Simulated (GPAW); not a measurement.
# Te2Pd (Merenskyite) (P-3m1) in GPAW: electron localisation function with revTPSS

Aim: the electron localisation function of Te2Pd (Merenskyite) with revTPSS.

Program: GPAW 26.7.0. These are calculated values, not measurements. Logs are shortened: lines on timing, memory, paths and dates and some standing lists are left out, and cuts for length are marked. The log counts tension as positive stress, the text compression.

## (1) The crystal as given

Symmetry: P-3m1, No. 164, trigonal system. The conventional cell has a = 4.037 Å, b = 4.037 Å, c = 5.126 Å, α = 90.00°, β = 90.00°, γ = 120.00°. Around Te (site symmetry 3m) lie 3 Pd at 2.66 Å. Around Pd (site symmetry -3m) lie 6 Te at 2.66 Å.

## (2) Electron localisation function, revTPSS

The input, run.py:

```python
from ase.dft.bandgap import bandgap
from ase.io import write
from ase.spacegroup import crystal
from ase.units import Bohr, GPa
from gpaw import GPAW, PW
from gpaw.elf import elf_from_dft_calculation

# Te 2d
# Pd 1a
atoms = crystal(['Te', 'Pd'],
                basis=[[0.6666666667, 0.3333333333, 0.75],
                       [0.0, 0.0, 0.0]],
                spacegroup=164, setting=1,  # P-3m1
                cellpar=[4.0365, 4.0365, 5.1262, 90.0, 90.0, 120.0],
                primitive_cell=True)

calc = GPAW(mode=PW(600),
            xc='MGGA_X_REVTPSS+MGGA_C_REVTPSS',
            kpts={'size': (8, 8, 5), 'gamma': True},
            occupations={'name': 'fermi-dirac', 'width': 0.05},
            nbands=26,
            convergence={'density': 1e-05, 'energy': 1e-05},
            eigensolver='davidson',
            maxiter=150,
            txt='gpaw.txt')
atoms.calc = calc
energy = atoms.get_potential_energy()
forces = atoms.get_forces()
stress = atoms.get_stress()
calc.write('gs.gpw')
write('result.traj', atoms)
print(f'Energy: {energy:.6f} eV')
print('Forces (eV/A):')
print(forces.round(4))
print('Stress (GPa):', (stress / GPa).round(3))
print('Fermi level:', round(calc.get_fermi_level(), 4), 'eV')
print(f'Gap: {bandgap(calc)[0]:.4f} eV, direct: {bandgap(calc, direct=True)[0]:.4f} eV')

# fields on the real-space grid
write('density.cube', atoms, data=calc.get_pseudo_density() * Bohr**3)
write('potential.cube', atoms, data=calc.get_electrostatic_potential())
write('elf.cube', atoms, data=elf_from_dft_calculation(calc).data)
```

Potentials or basis: GPAW PAW data sets (gpaw-data 1.2.1), pw.

On the command line:

```console
$ OMP_NUM_THREADS=1 python run.py
```

gpaw.txt:

```text
__  _  _
 | _ |_)|_||  |
 |__||  | ||/\| - 26.7.0

Input parameters:
  mode=PW(ecut=600.0),
  convergence={'density': 1e-05, 'energy': 1e-05},
  eigensolver=Davidson(niter=2),
  kpts=MonkhorstPack(size=(8, 8, 5), gamma=True),
  maxiter=150,
  nbands=26,
  occupations=Occupations(name='fermi-dirac', width=0.05),
  xc=XC(name='MGGA_X_REVTPSS+MGGA_C_REVTPSS')

Diagonalizing LCAO Hamiltonian
Converting LCAO to pw mode

             Te

         Te

       Pd

Atoms  # Å, Bohr magnetons
|   | symbol |         x |        y |        z |    initial magnetic moments |
|---|--------|-----------|----------|----------|-----------------------------|
| 0 |     Te |  2.018250 | 1.165237 | 3.844650 | ( 0.0000,  0.0000,  0.0000) |
| 1 |     Te | -0.000000 | 2.330474 | 1.281550 | ( 0.0000,  0.0000,  0.0000) |
| 2 |     Pd |  0.000000 | 0.000000 | 0.000000 | ( 0.0000,  0.0000,  0.0000) |

Unit cell  # Å
| periodic |         x |        y |        z |  lengths |     angles |
|----------|-----------|----------|----------|----------|------------|
|      yes |  4.036500 | 0.000000 | 0.000000 | 4.036500 |  90.000000 |
|      yes | -2.018250 | 3.495712 | 0.000000 | 4.036500 |  90.000000 |
|      yes |  0.000000 | 0.000000 | 5.126200 | 5.126200 | 120.000000 |

Number of symmetries: 12
Symmetry operations  # r_c * U_cc + t_c -> r_c
|    | kind |            matrix            |
|----|------|------------------------------|
|  0 |  σ   |  1, 1, 0,  0,-1, 0,  0, 0, 1 |
|  1 |  S6  |  1, 1, 0, -1, 0, 0,  0, 0,-1 |
|  2 |  E   |  1, 0, 0,  0, 1, 0,  0, 0, 1 |
|  3 |  C2  |  1, 0, 0, -1,-1, 0,  0, 0,-1 |
|  4 |  C2  |  0, 1, 0,  1, 0, 0,  0, 0,-1 |
|  5 |  C3  |  0, 1, 0, -1,-1, 0,  0, 0, 1 |
|  6 |  S6  |  0,-1, 0,  1, 1, 0,  0, 0,-1 |
|  7 |  σ   |  0,-1, 0, -1, 0, 0,  0, 0, 1 |
|  8 |  σ   | -1, 0, 0,  1, 1, 0,  0, 0, 1 |
|  9 |  i   | -1, 0, 0,  0,-1, 0,  0, 0,-1 |
| 10 |  C3  | -1,-1, 0,  1, 0, 0,  0, 0, 1 |
| 11 |  C2  | -1,-1, 0,  0, 1, 0,  0, 0,-1 |

BZ-sampling:
  Number of BZ points: 320
  Number of IBZ points: 40

  Monkhorst-Pack size: [8, 8, 5]
  Monkhorst-Pack shift: [0.0625, 0.0625, 0.0]

K-points  # in reciprocal-cell coordinates
|     |                                coordinates |     weight |
|-----|--------------------------------------------|------------|
|   0 | (  0.00000000,   0.00000000,   0.00000000) | 0.00312500 |
|   1 | (  0.00000000,   0.00000000,   0.20000000) | 0.00625000 |
|   2 | (  0.00000000,   0.00000000,   0.40000000) | 0.00625000 |
|   3 | (  0.12500000,   0.00000000,  -0.40000000) | 0.01875000 |
|   4 | (  0.12500000,   0.00000000,  -0.20000000) | 0.01875000 |
|   5 | (  0.12500000,   0.00000000,   0.00000000) | 0.01875000 |
|   6 | (  0.12500000,   0.00000000,   0.20000000) | 0.01875000 |
|   7 | (  0.12500000,   0.00000000,   0.40000000) | 0.01875000 |
|   8 | (  0.25000000,  -0.12500000,   0.00000000) | 0.01875000 |
|   9 | (  0.25000000,  -0.12500000,   0.20000000) | 0.03750000 |
| ... |                                            |            |
|  39 | (  0.50000000,   0.50000000,   0.40000000) | 0.01875000 |

Plane wave coefficients: 2434
Cutoff: 600.0 eV

Spin-components: 1 (collinear spins)
Bands:           26
Projectors:      16
Spin-degeneracy: 2
Datatype:        complex128

Parallelization:
  kpt:    1
  domain: 1
  band:   1

Density:
  Valence electrons: 28.0
  Components: 1
  Grid points: [24 24 30]
  Charge: 0.0  # |e|

Potential:
  Grid points: [24 24 30]

species:
  Te:
    name:    Tellurium
    Z:       52.0
    valence: 6
    core:    46
    charge:  0.0  # [|e|]
    compensation charges:
      type: gauss
      rc: 0.36  # [Å]
      lmax: 2
    cutoffs:
      filter: 2.09  # [Å]
      core: 3.17  # [Å]
    projectors
    | kind |    occ | energy [eV] | rcut [Å] |
    |------|--------|-------------|----------|
    |   5s |  2.000 |     -15.089 |    1.180 |
    |   5p |  4.000 |      -5.955 |    1.196 |
    |    s |        |      12.123 |    1.180 |
    |    p |        |      21.256 |    1.196 |
    |    d |        |       0.000 |    1.238 |

    Using partial waves for Te as LCAO basis

  Pd:
    name:    Palladium
    Z:       46.0
    valence: 16
    core:    30
    charge:  0.0  # [|e|]
    compensation charges:
      type: gauss
      rc: 0.38  # [Å]
      lmax: 2
    cutoffs:
      filter: 2.38  # [Å]
      core: 2.28  # [Å]
    projectors
    | kind |    occ | energy [eV] | rcut [Å] |
    |------|--------|-------------|----------|
    |   5s |  0.000 |      -3.315 |    1.228 |
    |   4p |  6.000 |     -51.209 |    1.360 |
    |   5p |  0.000 |      -0.314 |    1.360 |
    |   4d | 10.000 |      -4.047 |    1.228 |
    |    s |        |      23.896 |    1.228 |
    |    d |        |      23.165 |    1.228 |

    Using partial waves for Pd as LCAO basis

Reference energy: -506808.857586  # eV

eigensolver:
  Davidson
  Converge bands: occupied
  niter=2

density mixing:
  MSR1-Mixer
  Pratt-step length: 0.05
  Maximum mixing coefficient: 0.75
  Old densities: 10
  SVD Regularization: 0.005
  Good broyden scale: 1.0
  Trust region scale: 1.0
  Backstep threshold: 4.0
  History deletion threshold: 6.0
  Fourier metric: weight=20.0, sigma=0.015

occupation numbers:
  Fermi-Dirac:
    width: 0.0500  # eV

poisson solver:
  ecut: 4800.0  # eV

xc functional:
  name: MGGA_X_REVTPSS+MGGA_C_REVTPSS with 2 nearest neighbor stencil

convergence criteria:
- Maximum integral of absolute [dens]ity change: 1e-05 electrons / valence electron
- Maximum [total energy] change in last 3 cyles: 1e-05 eV / valence electron
- Maximum integral of absolute [eigenst]ate change: 4e-08 eV^2 / valence electron
maximum number of iterations: 150

SCF iterations
|iter     | |      energy | eigst |  dens |
|---------|-|-------------|-------|-------|
|iter:   1| |  282.391778 | +2.45 |       |
|iter:   2| |   53.373920 | +0.47 | -0.76 |
|iter:   3| |   52.200992 | -1.11 | -0.93 |
|iter:   4| |   52.714182 | -1.51 | -1.12 |
|iter:   5| |   52.748127 | -2.63 | -1.32 |
|iter:   6| |   52.806460 | -2.58 | -1.39 |
|iter:   7| |   52.826767 | -2.59 | -1.61 |
|iter:   8| |   52.828793 | -3.24 | -2.00 |
|iter:   9| |   52.828601 | -3.42 | -2.24 |
|iter:  10| |   52.828377 | -3.84 | -2.55 |
|iter:  11| |   52.828364c| -4.26 | -2.66 |
|iter:  12| |   52.828605c| -4.38 | -2.76 |
|iter:  13| |   52.828628c| -5.26 | -3.18 |
|iter:  14| |   52.828626c| -6.24 | -4.01 |
|iter:  15| |   52.828625c| -6.70 | -4.36 |
|iter:  16| |   52.828625c| -7.14 | -5.19c|
|iter:  17| |   52.828625c| -7.31 | -5.69c|
|iter:  18| |   52.828625c| -7.84c| -5.64c|

Converged in 18 steps
Energy contributions relative to reference atoms: (reference = -506808.857586)

Energy contributions:
  Kinetic:          -1.431656
  Coulomb:          -2.685449
  Zero:              0.196768
  External:          0.000000
  Xc:               56.756315
  Entropy:          -0.014707
  Spinorbit:         0.000000
  ----------------------------
  Free energy:      52.821272
  Extrapolated:     52.828625

dipole moment: (-6.023894, -10.433691, -15.300229)  # |e|*Ang

Fermi level: 8.143
Eigenvalues  # (at kpt = [0.000, 0.000, 0.000])
| band index |      eig [eV] | occ [0-2] |
|------------|---------------|-----------|
|          0 |       -43.533 |     2.000 |
|        ... |               |           |
|          5 |         1.776 |     2.000 |
|          6 |         2.633 |     2.000 |
|          7 |         2.633 |     2.000 |
|          8 |         4.381 |     2.000 |
|          9 |         4.382 |     2.000 |
|         10 |         5.679 |     2.000 |
[... 8 lines left out ...]
|         19 |        14.437 |     0.000 |
|         20 |        17.542 |     0.000 |
|        ... |               |           |
|         25 |        18.904 |     0.000 |

No gap
No difference between direct/indirect transitions

Forces  # eV/Ang
|        x |        y |        z |
|----------|----------|----------|
| -0.00000 | -0.00000 | -0.68573 |  # Te   0
|  0.00000 |  0.00000 |  0.68573 |  # Te   1
|  0.00000 |  0.00000 |  0.00000 |  # Pd   2

Stress tensor  # eV/Ang^3
|         x |         y |         z |
|-----------|-----------|-----------|
| -0.019677 |  0.000000 |  0.000000 |
|  0.000000 | -0.019677 | -0.000000 |
|  0.000000 | -0.000000 | -0.016481 |

# Writing to gs.gpw (mode='')
```

Wall time 81 s (1 thread of AMD EPYC 9R45 (Zen 5), shared host); peak memory 0.33 GiB.

Results:

```yaml
Free_energy: 52.8213 eV
Pressure: 3.0 GPa
Largest_force: 0.686 eV/Å
Band_gap_on_the_k_mesh: none (metal or under the smearing width)
```

Forces on the atoms (eV/Å):
```
Te   0.000  0.000 -0.686
Te   0.000  0.000  0.686
Pd   0.000  0.000  0.000
```

Stress tensor (GPa, compression positive):
```
3.15 0.00 0.00
0.00 3.15 0.00
0.00 0.00 2.64
```

Caveat: the PAW data sets were made with another functional, which shifts forces and pressure a little; the cell's inner coordinates are idealised or old, which leaves forces on the atoms. Spin-orbit coupling is left out, which matters for the levels of Te.
